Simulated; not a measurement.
Ionic part of the dielectric constant of MgBr2, mode by mode

Level of theory: DFT PBEsol, scalar-relativistic, plane waves, PAW. Settings: 420 eV plane-wave cutoff, Γ-centred 9×9×4 mesh, fixed occupations. No spin polarisation. Phonons by linear response, acoustic sum rule imposed.

The structure is trigonal, space group P-3m1 (No. 164). The conventional cell has a = 3.819 Å, b = 3.819 Å, c = 6.598 Å, α = 90.00°, β = 90.00°, γ = 120.00°. Mg (site symmetry -3m) has 6 Br at 2.67 Å as nearest neighbours. Br (site symmetry 3m) has 3 Mg at 2.67 Å as nearest neighbours.

The crystal is built of layers and no dispersion correction was added, so the binding between them is poorly described, and with it their spacing and whatever depends on it.

The primitive cell has V = 83.32 Å³ and ε∞,yy = 3.470. Each polar mode adds Δε = (4.92064×10⁷/V)·S/ν² along y, with S its oscillator strength in e²/amu, ν in cm⁻¹ and V in Å³.

Task: From these modes, find each Δε and ε0,yy.
| ν (cm⁻¹) | S_yy (e²/amu) |
| --- | --- |
| 206.3 | 0.2594 |

Result:
```json
{"ν (cm⁻¹)": "206.3", "Δε": "3.60"}
```

The sum is 3.600, so ε0,yy = 7.07; the run's tensor has 7.07.

Task: Where do the longitudinal modes lie for a wave vector along y?

Result: At 294 cm⁻¹. The Lyddane–Sachs–Teller product Π(ν_LO/ν_TO)² = 2.04 matches ε0/ε∞ = 2.04.

The PBEsol phonon run behind this took 1.7 min of wall time on one thread (processor not recorded). The program was a development build.
